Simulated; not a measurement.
# YAs: do energies and stresses tell the same story?

All numbers below come from an electronic-structure code, DFT PBE, scalar-relativistic, plane waves, PAW.

Settings: cutoff 420 eV, Γ-centred mesh 12×12×12 on the computed 2-atom cell, Gaussian smearing of 0.10 eV; no spin polarisation.

Relaxed cell: Fm-3m, a = 5.825 Å, b = 5.825 Å, c = 5.825 Å, α = 90.00°, β = 90.00°, γ = 90.00°, 2 atoms in the primitive cell. Whether it is the stable form of this composition wasn't checked.

Energies at zero smearing and pressures from the stress tensor, at volumes with shape and atoms relaxed:
| V (Å³/atom) | E − E(first) (meV/atom) | P (GPa) |
| --- | --- | --- |
| 21.743 | 0.00 | 12.55 |
| 22.484 | -48.82 | 8.66 |
| 23.226 | -80.93 | 5.32 |
| 23.967 | -98.74 | 2.46 |
| 24.708 | -104.26 | -0.01 |
| 25.449 | -99.22 | -2.13 |
| 26.191 | -85.08 | -3.95 |
| 27.179 | -54.27 | -5.99 |

Q: Check P = −dE/dV between neighbouring volumes, and get the bulk modulus from the pressures alone.

A: With 1 eV/Å³ = 160.2 GPa:
| middle V (Å³/atom) | −ΔE/ΔV (GPa) | mean P (GPa) |
| --- | --- | --- |
| 22.114 | 10.551 | 10.606 |
| 22.855 | 6.943 | 6.991 |
| 23.596 | 3.849 | 3.889 |
| 24.337 | 1.193 | 1.224 |
| 25.079 | -1.091 | -1.066 |
| 25.820 | -3.054 | -3.037 |
| 26.685 | -4.995 | -4.970 |

The two differ by 0.05 GPa at most. The mean of two end pressures misses the average over a step by about ΔV² P″/12, up to 0.05 GPa here; with that taken off 0.01 GPa remains. Around V = 24.708 Å³/atom, the two neighbours give B = −V ΔP/ΔV = 24.708 × 4.58 / 1.482 = 76.4 GPa, against B0 = 76.0 GPa from the Birch–Murnaghan fit of the energies.

Wall time of the runs with 2 atoms in the input, where recorded: PBE single point (8 runs), 3.1 to 19 s each; PBE cell relaxation, 15 s. They ran on one thread of Arm Neoverse V1. Launch command: `dft run input.yaml --threads 1 --pin off --max-ram 2560MiB --backend cpu --events-out ev --progress --plain --runs-dir out`. The times give a sense of scale, and aren't a controlled comparison. The hosts were shared, and the program was a development build.
